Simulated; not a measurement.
# Cs3Sb: a single-point run

Wanted: a converged single-point run for Cs3Sb, and a check of what comes out. The structure is shown as the input types it.

Method: density functional or hybrid calculation with the settings of its input, plane waves (as first typed).

### 1 Starting point

Symmetry: Fm-3m, No. 225, cubic system. Conventional cell: a = 9.215 Å, b = 9.215 Å, c = 9.215 Å, α = 90.00°, β = 90.00°, γ = 90.00°. Cs (site symmetry -43m) has 4 Cs at 3.99 Å and 4 Sb at 3.99 Å in its first shell of neighbours. Cs (site symmetry m-3m) has 8 Cs at 3.99 Å in its first shell of neighbours. Around Sb (site symmetry m-3m) lie 8 Cs at 3.99 Å.

As a file:

```xyz
4
Lattice="0.0000 4.6073 4.6073 4.6073 0.0000 4.6073 4.6073 4.6073 0.0000" Properties=species:S:1:pos:R:3 pbc="T T T"
Cs    6.9109    6.9109    6.9109
Cs    2.3036    2.3036    2.3036
Cs    4.6073    4.6073    4.6073
Sb    0.0000    0.0000    0.0000
```

### 2 The run

input.yaml reads:

```yaml
crystal:
  lattice:
    - [0.0, 4.6072602979, 4.6072602979]
    - [4.6072602979, 0.0, 4.6072602979]
    - [4.6072602979, 4.6072602979, 0.0]
  atoms:
    - { symbol: Cs, position: [0.75, 0.75, 0.75] }
    - { symbol: Cs, position: [0.25, 0.25, 0.25] }
    - { symbol: Cs, position: [0.5, 0.5, 0.5] }
    - { symbol: Sb, position: [0.0, 0.0, 0.0] }
kpoints:
  mp_grid: { grid: [4, 4, 4] }
hamiltonian:
  xc: pbesol
scf:
  occupations: { method: fixed }
  n_extra_bands: 5
  convergence: { dr2_threshold: 0.01 }
  max_iter: 90
output:
  forces: true
  stress: true
  eigenvalues: true
```

Run with:

```bash
> dft run input.yaml --threads 4 --pin off --max-ram 4608MiB --backend cpu --events-out ev --progress --plain --runs-dir out
```

What happens when this is run?

This run ends as converged, with warnings (force scf threshold loose, stress scf threshold loose). Its log warns: «scf.convergence.dr2_threshold = 1e-2 eV is looser than this run's default, which is 1e-7 eV or tighter. The error in the forces grows as the threshold's square root ...»

The threshold asked is loose, but the program put off the close and ended at dr2 = 6.6e-8, so little accuracy was lost here.

The test: delete scf.convergence.dr2_threshold (the default then holds).

Of two timed runs behind this (inputs of 4 atoms), the shorter took 2.4 s of wall time and the longer 2.5 s, on 4 threads of Arm Neoverse N1. Of these: PBEsol single point, 2.4 s. The hosts were shared, and the program was a development build.
